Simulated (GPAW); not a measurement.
A run of GPAW 26.7.0:

File run.py:

```python
from ase import Atoms
from ase.eos import EquationOfState
from ase.io import Trajectory
from ase.units import GPa
from gpaw import GPAW, PW

atoms = Atoms(['W', 'Mo'],
              cell=[[1.5792827, -2.23429939, 0.0],
                    [1.5792827, 2.23429939, 0.0],
                    [0.0, 0.0, 4.48659404]],
              scaled_positions=[[0.5, 0.5, 0.5],
                                [0.0, 0.0, 0.0]],
              pbc=True)

traj = Trajectory('eos.traj', 'w')
volumes, energies = [], []
for x in [0.94, 0.96, 0.98, 1.0, 1.02, 1.04, 1.06]:
    a = atoms.copy()
    a.set_cell(atoms.cell * x**(1 / 3), scale_atoms=True)
    calc = GPAW(mode=PW(600),
                xc='PBE',
                kpts={'size': (10, 10, 6), 'gamma': True},
                occupations={'name': 'fermi-dirac', 'width': 0.05},
                nbands=27,
                convergence={'density': 1e-05, 'energy': 1e-05},
                maxiter=150,
                txt=f'eos-{x:.2f}.txt')
    a.calc = calc
    energies.append(a.get_potential_energy(force_consistent=True))
    volumes.append(a.get_volume())
    p = -a.get_stress()[:3].mean() / GPa
    calc.write(f'eos-{x:.2f}.gpw')
    traj.write(a)
    print(f'{x:.2f} {volumes[-1]:10.4f} A^3 {energies[-1]:14.6f} eV {p:9.3f} GPa', flush=True)

v0, e0, B = EquationOfState(volumes, energies, eos='birchmurnaghan').fit()
print(f'V0 = {v0:.4f} A^3, E0 = {e0:.6f} eV, B0 = {B / GPa:.2f} GPa')
```

Potentials or basis: GPAW PAW data sets (gpaw-data 1.2.1), pw.

Launch:

```console
$ OMP_NUM_THREADS=1 python run.py
```

Hardware: 1 thread of Arm Neoverse V2, on a shared host.

How long does it take, and how much memory?

Wall time 6 min on 1 thread of Arm Neoverse V2, with other jobs on the host, peak memory 0.34 GiB. Counts: scf iterations 74, plane waves 1027, bands 27, k points 124.
